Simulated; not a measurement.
Computed with DFT PBE, scalar-relativistic, plane waves, PAW. Settings: cutoff 420 eV, Γ-centred meshes spaced at most about 0.3 Å⁻¹, and about 0.25 Å⁻¹ or finer for metals (2π included), Gaussian smearing. No spin polarisation.

These are static total energies at zero pressure.

Two relaxed structures of Zr3Si2:

A.

Space group P-3m1 (No. 164). a = 4.027 Å, b = 4.027 Å, c = 7.415 Å, α = 90.00°, β = 90.00°, γ = 120.00°
| atom | site | symmetry | x | y | z |
| --- | --- | --- | --- | --- | --- |
| Zr | 1a | -3m. | 0.0000 | 0.0000 | 0.0000 |
| Zr | 2d | 3m. | 0.3333 | 0.6667 | 0.6395 |
| Si | 2d | 3m. | 0.3333 | 0.6667 | 0.1974 |

B.

Space group R-3c:H (No. 167). a = 6.466 Å, b = 6.466 Å, c = 17.581 Å, α = 90.00°, β = 90.00°, γ = 120.00°
| atom | site | symmetry | x | y | z |
| --- | --- | --- | --- | --- | --- |
| Zr | 18e | .2 | 0.3617 | 0.0000 | 0.2500 |
| Si | 12c | 3. | 0.0000 | 0.0000 | 0.3229 |

Question: Which form is favoured at zero pressure, and by what margin per atom?

Answer: A is lower, by 83 meV/atom. A has space group P-3m1 (No. 164), 20.8 Å³/atom and no gap on its mesh; B has the anti-corundum type, space group R-3c (No. 167), 21.2 Å³/atom and no gap. Counting Si atoms around Zr (those within 1.25 times the shortest such distance or 1.15 times the sum of covalent radii; a plus sign parts nearer from farther groups; a slash parts the counts of unlike sites), A has Zr 3+1/6 and B has Zr 4. In A, Zr on a site of symmetry -3m is surrounded by 6 Si at 2.75 Å; Zr on a site of symmetry 3m is surrounded by 3 Si at 2.62 Å, 3 Zr at 3.11 Å and 1 Si at 3.28 Å; around Si lie 6 Zr at 2.62–2.75 Å. In B, Zr is surrounded by 4 Si at 2.65–2.67 Å; around Si lie 1 Si at 2.56 Å and 6 Zr at 2.65–2.67 Å. Both come from invented guesses. The lowest form computed isn't among them: it has space group P4/mbm (No. 127), 18.7 Å³/atom, is reached from a Materials Project cell and lies 0.38 eV/atom below the best shown.

Cells relaxed within their symmetry can be saddle points. Some types were kept out of the candidates beforehand, so the set may lack a known form.
